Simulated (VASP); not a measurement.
# BeTe (R3m) in VASP: a series of runs

Runs on BeTe. Level: PBEsol. Tasks: single point.

Program: VASP 6.6.1. These are calculated values, not measurements. Logs are shortened: lines on timing, memory, paths and dates and some standing lists are left out, and cuts for length are marked.

## 1. The crystal as given

Symmetry: R3m, No. 160, trigonal system. Conventional cell: a = 3.983 Å, b = 3.983 Å, c = 9.688 Å, α = 90.00°, β = 90.00°, γ = 120.00°. Be (site symmetry 3m) has 4 Te at 2.43 to 2.44 Å as nearest neighbours. Around Te (site symmetry 3m) lie 4 Be at 2.43 to 2.44 Å.

## 2. Single point, PBEsol (band edges of the strained film's bulk)

File INCAR:

```
PREC = Accurate
ENCUT = 520
EDIFF = 1E-6
ISMEAR = 0
SIGMA = 0.02
LREAL = False
LASPH = True
NELM = 100
ALGO = Normal
ISIF = 2
LWAVE = False
LCHARG = False
GGA = PS
NBANDS = 11
```

File KPOINTS:

```
regular mesh
0
Gamma
  9 9 8
```

File POSCAR:

```
BeTe
1.0
    3.9832742200      0.0000000044      0.0002460905
   -1.9916371062      3.4496166669     -0.0002460904
    1.9918358911     -1.1499869879      3.2293605962
Be Te
1 1
Direct
    0.0002975687     -0.0002975687     -0.0009026961
    0.7497024313      0.2502975687      0.7509026961
```

Potentials or basis: VASP PAW PBE potentials, release 64 (Be, Te).

Started as:

```sh
cat potpaw_PBE.64/Be/POTCAR potpaw_PBE.64/Te/POTCAR > POTCAR
mpirun -np 1 vasp_std > vasp.out
```

OUTCAR:

```text
PREC = Accurate
   ENCUT = 520
   EDIFF = 1E-6
   ISMEAR = 0
   LREAL = False
   LASPH = True
   NELM = 100
   ISIF = 2
   GGA = PS

 ion  position               nearest neighbor table
   1  0.000  1.000  0.999-   2 2.43   2 2.44   2 2.44   2 2.44
   2  0.750  0.250  0.751-   1 2.43   1 2.44   1 2.44   1 2.44

  LATTYP: Found a base centered monoclinic cell.
 ALAT       =     6.8553216696
 B/A-ratio  =     0.5810484788
 C/A-ratio  =     0.5783354130
 COS(beta)  =    -0.5727798117

  Lattice vectors:

 A1 = (  -0.0001987849,  -2.2996296790,  -3.2291145058)
 A2 = (   1.9914383289,   1.1499869923,  -3.2291145057)
 A3 = (   1.9918358911,  -1.1499869879,   3.2293605962)

Analysis of symmetry for initial positions (statically):
=====================================================================
 Subroutine PRICEL returns:
 Original cell was already a primitive cell.

 Routine SETGRP: Setting up the symmetry group for a
 base centered monoclinic supercell.

 Subroutine GETGRP returns: Found  2 space group operations
 (whereof  2 operations were pure point group operations)
 out of a pool of  4 trial point group operations.

The static configuration has the point symmetry C_1h.

Analysis of symmetry for dynamics (positions and initial velocities):
=====================================================================
 Subroutine PRICEL returns:
 Original cell was already a primitive cell.

 Routine SETGRP: Setting up the symmetry group for a
 base centered monoclinic supercell.

 Subroutine GETGRP returns: Found  2 space group operations
 (whereof  2 operations were pure point group operations)
 out of a pool of  4 trial point group operations.

The dynamic configuration has the point symmetry C_1h.

 Subroutine INISYM returns: Found  2 space group operations
 (whereof  2 operations are pure point group operations),
 and found     1 'primitive' translations

----------------------------------------------------------------------------------------

                                     Primitive cell

  volume of cell :      44.3716

  direct lattice vectors                    reciprocal lattice vectors
     3.983274220  0.000000004  0.000246090     0.251056129  0.144939958 -0.103235155
    -1.991637106  3.449616667 -0.000246090    -0.000006378  0.289890964  0.103235155
     1.991835891 -1.149986988  3.229360596    -0.000019132  0.000011046  0.309674556

  length of vectors
     3.983274228  3.983274228  3.964675289     0.307724338  0.307724338  0.309674557

  position of ions in fractional coordinates (direct lattice)
     0.000297569  0.999702431  0.999097304
     0.749702431  0.250297569  0.750902696

  ion indices of the primitive-cell ions
   primitive index   ion index
                 1           1
                 2           2

----------------------------------------------------------------------------------------

 KPOINTS: regular mesh

Automatic generation of k-mesh.
 Grid dimensions read from file:
 generate k-points for:    9    9    8

 Generating k-lattice:

  Cartesian coordinates                     Fractional coordinates (reciprocal lattice)
     0.027895125  0.016104440 -0.011470573     0.111111111  0.000000000  0.000000000
    -0.000000709  0.032210107  0.011470573     0.000000000  0.111111111  0.000000000
    -0.000002391  0.000001381  0.038709320     0.000000000  0.000000000  0.125000000

  Length of vectors
     0.034191593  0.034191593  0.038709320

  Shift w.r.t. Gamma in fractional coordinates (k-lattice)
     0.000000000  0.000000000  0.000000000

 Subroutine IBZKPT returns following result:
 ===========================================

 Found    185 irreducible k-points:

 Following reciprocal coordinates:
            Coordinates               Weight
  0.000000  0.000000  0.000000      1.000000
  0.111111  0.000000 -0.000000      4.000000
  0.222222  0.000000 -0.000000      4.000000
  0.333333  0.000000 -0.000000      4.000000
  0.444444  0.000000 -0.000000      4.000000
  0.111111  0.111111  0.000000      2.000000
[... 16 lines left out ...]
 -0.333333  0.333333 -0.000000      2.000000
  0.444444  0.444444 -0.000000      2.000000
 [... further k-points ...]
   k-points           NKPTS =    185   k-points in BZ     NKDIM =    185   number of bands    NBANDS=     11
   number of dos      NEDOS =    301   number of ions     NIONS =      2
   total plane-waves  NPLWV =  27000
   dimension x,y,z NGX =    30 NGY =   30 NGZ =   30
   dimension x,y,z NGXF=    60 NGYF=   60 NGZF=   60
   ions per type =               1   1
   NGX,Y,Z   is equivalent  to a cutoff of  12.52, 12.52, 12.58 a.u.
   NGXF,Y,Z  is equivalent  to a cutoff of  25.04, 25.04, 25.16 a.u.
 SYSTEM =  unknown system
   PREC   = accura    normal or accurate (medium, high low for compatibility)
   ISTART =      0    job   : 0-new  1-cont  2-samecut
   ICHARG =      2    charge: 1-file 2-atom 10-const
   ISPIN  =      1    spin polarized calculation?
   LNONCOLLINEAR =      F non collinear calculations
   LSORBIT =      F    spin-orbit coupling
   LASPH  =      T    aspherical Exc in radial PAW
   ENCUT  =  520.0 eV  38.22 Ry    6.18 a.u.   7.41  7.41  7.37*2*pi/ulx,y,z
   NELM   =    100;   NELMIN=  2; NELMDL= -5     # of ELM steps
   EDIFF  = 0.1E-05   stopping-criterion for ELM
   LREAL  =      F    real-space projection
   EDIFFG = 0.1E-04   stopping-criterion for IOM
   NSW    =      0    number of steps for IOM
   IBRION =     -1    ionic relax: 0-MD 1-quasi-New 2-CG
   NFREE  =      0    steps in history (QN), initial steepest desc. (CG)
   ISIF   =      2    stress and relaxation
   ISYM   =      2    0-nonsym 1-usesym 2-fastsym
   POTIM  = 0.5000    time-step for ionic-motion
   TEBEG  =    0.0;   TEEND  =   0.0 temperature during run
   PSTRESS=    0.0 pullay stress
   NELECT =       8.0000    total number of electrons
   NUPDOWN=      -1.0000    fix difference up-down
   EMIN   =  10.00;   EMAX   =-10.00  energy-range for DOS
   EFERMI =   0.00;   METHOD = LEGACY
   ISMEAR =     0;   SIGMA  =   0.02  broadening in eV -4-tet -1-fermi 0-gaus
   EFERMI_NEDOS =   21; number of points for ismear=-14 and -15
   IALGO  =     38    algorithm
   IMIX   =      4    mixing-type and parameters
     AMIX     =   0.40;   BMIX     =  1.00
     AMIX_MAG =   1.60;   BMIX_MAG =  1.00
  volume/ion in A,a.u.               =      22.19       149.72
  Fermi-wavevector in a.u.,A,eV,Ry     =   0.924846  1.747706 11.637621  0.855341
  Thomas-Fermi vector in A             =   2.050637
   LORBIT       =      0    0 simple, 1 ext, 2 COOP (PROOUT), +10 PAW based schemes
   GGA     = PS    functional components
   LHFCALC =     F    Hartree Fock is set to
   AEXX    =    0.0000 exact exchange contribution
   IVDW    =     0    specifies the selected vdW correction
   LEPSILON=     F    determine dielectric tensor
   LRPA    =     F    only Hartree local field effects (RPA)
 non-spin polarized calculation
 Gauss-broadening in eV      SIGMA  =   0.02
  energy-cutoff  :      520.00
  volume of cell :       44.37
 maximum number of plane-waves:      1243
 NGX is ok and might be reduce to    30
   NGX = 15   NGY = 15   NGZ = 15

 number of electron       8.0000000 magnetization

 Free energy of the ion-electron system (eV)
  ---------------------------------------------------
  ext. energy  EPLUGINS =         0.00000000
  ---------------------------------------------------
  free energy    TOTEN  =        -8.21581672 eV

  energy without entropy =       -8.21581672  energy(sigma->0) =       -8.21581672

 E-fermi :   5.2096     XC(G=0):  -9.2277

 val. band max:        5.1135432461   @ k =   0.0000   0.0000   0.0000
 cond. band min:       6.9520185419   @ k =  -0.4444   0.4444   0.0000
 fundamental gap:      1.8384752958
 Fermi energy:         5.2096301753

 k-point     1 :       0.0000    0.0000    0.0000
  band No.  band energies     occupation
      1      -7.3000      2.00000
      2       5.0564      2.00000
      3       5.0566      2.00000
      4       5.1135      2.00000
      5       8.6467      0.00000
      6       8.6475      0.00000
      7       8.6909      0.00000
      8       8.8791      0.00000
      9      13.2762      0.00000
     10      15.3302      0.00000
     11      15.3322      0.00000

 k-point     2 :       0.1111    0.0000   -0.0000
  band No.  band energies     occupation
      1      -7.1821      2.00000
      2       3.9463      2.00000
      3       4.8656      2.00000
      4       4.9119      2.00000
      5       8.6114      0.00000
      6       8.9296      0.00000
      7       8.9922      0.00000
      8       9.9366      0.00000
      9      13.6192      0.00000
     10      14.4402      0.00000
     11      14.4748      0.00000

 k-point     3 :       0.2222    0.0000   -0.0000
  band No.  band energies     occupation
      1      -6.8496      2.00000
      2       2.1309      2.00000
      3       4.4807      2.00000
      4       4.5180      2.00000
      5       8.4245      0.00000
      6       9.4356      0.00000
      7       9.4855      0.00000
      8      11.6993      0.00000
      9      13.9817      0.00000
     10      13.9848      0.00000
     11      14.0642      0.00000

 k-point     4 :       0.3333    0.0000   -0.0000
  band No.  band energies     occupation
      1      -6.3867      2.00000
      2       0.5536      2.00000
      3       4.1416      2.00000
      4       4.1709      2.00000
      5       8.2518      0.00000
      6       9.6542      0.00000
      7       9.6917      0.00000
      8      12.7550      0.00000
      9      14.3334      0.00000
     10      14.5943      0.00000
     11      14.7135      0.00000

 k-point     5 :       0.4444    0.0000   -0.0000
  band No.  band energies     occupation
      1      -6.0033      2.00000
      2      -0.4094      2.00000
      3       3.9550      2.00000
      4       3.9797      2.00000
      5       8.1574      0.00000
      6       9.6326      0.00000
      7       9.6664      0.00000
      8      12.7705      0.00000
      9      15.5808      0.00000
     10      16.0053      0.00000
     11      16.1523      0.00000
[... 211 lines left out ...]
 k-point    21 :       0.4444    0.3333   -0.0000
  band No.  band energies     occupation
      1      -5.5100      2.00000
      2       0.2052      2.00000
      3       1.4265      2.00000
      4       2.7958      2.00000
      5       7.6664      0.00000
      6       9.8026      0.00000
      7      12.9053      0.00000
      8      13.0146      0.00000
      9      14.9975      0.00000
     10      16.2096      0.00000
     11      18.1298      0.00000

 k-point    22 :      -0.4444    0.3333    0.0000
  band No.  band energies     occupation
      1      -5.7283      2.00000
      2       0.4351      2.00000
      3       2.2441      2.00000
      4       2.6989      2.00000
      5       7.4097      0.00000
      6       8.4908      0.00000
      7      13.1553      0.00000
      8      13.3179      0.00000
      9      16.1830      0.00000
     10      17.2228      0.00000
     11      17.7446      0.00000

 k-point    23 :      -0.3333    0.3333   -0.0000
  band No.  band energies     occupation
      1      -6.0617      2.00000
      2       1.0493      2.00000
      3       2.8109      2.00000
      4       2.8639      2.00000
      5       7.2477      0.00000
      6       8.4779      0.00000
      7      12.8919      0.00000
      8      12.8952      0.00000
      9      15.0911      0.00000
     10      16.9751      0.00000
     11      17.0686      0.00000

 k-point    24 :       0.4444    0.4444   -0.0000
  band No.  band energies     occupation
      1      -5.4317      2.00000
      2      -0.0056      2.00000
      3       1.9481      2.00000
      4       2.5046      2.00000
      5       7.2370      0.00000
      6       8.1735      0.00000
      7      14.2853      0.00000
      8      14.4165      0.00000
      9      15.9149      0.00000
     10      17.2359      0.00000
     11      17.8522      0.00000

 [... further k-points ...]
[... 5 lines left out ...]
  --------------------------------------------------------------------------------------
  -------------------------------------------------------------------------------------
  Total       -0.1289807     -0.1286651      0.0700587      0.0002733     -0.0000175      0.0000303
  in kB       -4.6572523     -4.6458572      2.5296894      0.0098684     -0.0006328      0.0010958
  external PRESSURE =      -2.2578067 kB  Pullay stress =       0.0000000 kB

 VOLUME and BASIS-vectors are now :
 -----------------------------------------------------------------------------
  energy-cutoff  :      520.00
  volume of cell :       44.37
      direct lattice vectors                 reciprocal lattice vectors
     3.983274220  0.000000004  0.000246090     0.251056129  0.144939958 -0.103235155
    -1.991637106  3.449616667 -0.000246090    -0.000006378  0.289890964  0.103235155
     1.991835891 -1.149986988  3.229360596    -0.000019132  0.000011046  0.309674556

 POSITION                                       TOTAL-FORCE (eV/Angst)
 -----------------------------------------------------------------------------------
      0.00018      2.29964      3.22620        -0.000067      0.000039     -0.001268
      3.98344     -0.00010      2.42506         0.000067     -0.000039      0.001268
 -----------------------------------------------------------------------------------
    total drift:                               -0.000000      0.000000      0.000110

  FREE ENERGIE OF THE ION-ELECTRON SYSTEM (eV)
  ---------------------------------------------------
  free  energy   TOTEN  =        -8.2158167225 eV

  energy  without entropy=       -8.2158167225  energy(sigma->0) =       -8.21581672
```

It took 30 s on 1 thread of Intel Xeon 6975P-C (Granite Rapids), shared host; peak memory 0.24 GiB.

Results:

| Item | Value |
| --- | --- |
| Free energy | -8.2158 eV |
| Pressure | -0.2 GPa |
| Band gap on the k mesh | 1.84 eV, indirect (least direct gap 3.53 eV) |

Stress tensor (GPa, compression positive):
```
-0.47  0.00  0.00
 0.00 -0.46  0.00
 0.00  0.00  0.25
```

Levels at points of the mesh, in eV from the valence-band top:
```tsv
k point	band 1	band 2	band 3	band 4	band 5	band 6	band 7	band 8
(0.00, 0.00, 0.00)	-12.41	-0.06	-0.06	0.00	3.53	3.53	3.58	3.77
(0.00, 0.00, 0.50)	-11.02	-5.65	-1.22	-1.22	2.96	4.49	4.49	7.59
```

Caveat: the PAW data sets were made with another functional, which shifts forces and pressure a little; spin-orbit coupling is left out, which moves the levels of the heavy elements; an odd mesh through Γ misses points on the zone boundary, where band edges often lie.

## 3. Single point, PBEsol

File INCAR:

```
ALGO     = Fast           # electronic algorithm
EDIFF    = 1E-6           # SCF threshold, eV
ENCUT    = 520            # plane-wave cutoff, eV
GGA      = PS             # functional
ISIF     = 2              # what is computed and relaxed
ISMEAR   = 0              # smearing method
ISYM     = 0            
LASPH    = True           # aspherical terms in the spheres
LCHARG   = False          # write CHGCAR
LREAL    = False          # projectors in reciprocal space
LWAVE    = False          # write WAVECAR
NBANDS   = 11             # bands
NELM     = 100            # most SCF steps
PREC     = Accurate       # precision mode
SIGMA    = 0.02           # smearing width, eV
```

File KPOINTS:

```
k-points
0
Gamma
  9 9 8
```

POSCAR is that of step 2.

Potentials or basis: VASP PAW PBE potentials, release 64 (Be, Te).

Started as:

```sh
cat potpaw_PBE.64/Be/POTCAR potpaw_PBE.64/Te/POTCAR > POTCAR
mpirun -np 1 vasp_std > vasp.out
```

Run time: 61 s. Hardware: 1 thread of Intel Xeon 6975P-C (Granite Rapids), shared host; peak memory 0.3 GiB.

The run converged. Its results:

```
Free energy            : -8.2158 eV
Pressure               : -0.2 GPa
Band gap on the k mesh : 1.84 eV, indirect (least direct gap 3.53 eV)
```

Stress tensor (GPa, compression positive):
```
-0.47  0.00  0.00
 0.00 -0.47  0.00
 0.00  0.00  0.25
```

Levels at points of the mesh, in eV from the valence-band top:
```
           k point  band 1  band 2  band 3  band 4  band 5  band 6  band 7  band 8
(0.00, 0.00, 0.00)  -12.41   -0.06   -0.06    0.00    3.53    3.53    3.58    3.77
(0.00, 0.00, 0.50)  -11.02   -5.65   -1.22   -1.22    2.96    4.49    4.49    7.59
```

Caveat: the PAW data sets were made with another functional, which shifts forces and pressure a little; spin-orbit coupling is left out, which moves the levels of the heavy elements; an odd mesh through Γ misses points on the zone boundary, where band edges often lie. PBEsol gaps usually lie below the measured ones, often by a third to a half.

(Continued in part 2 of 2.)
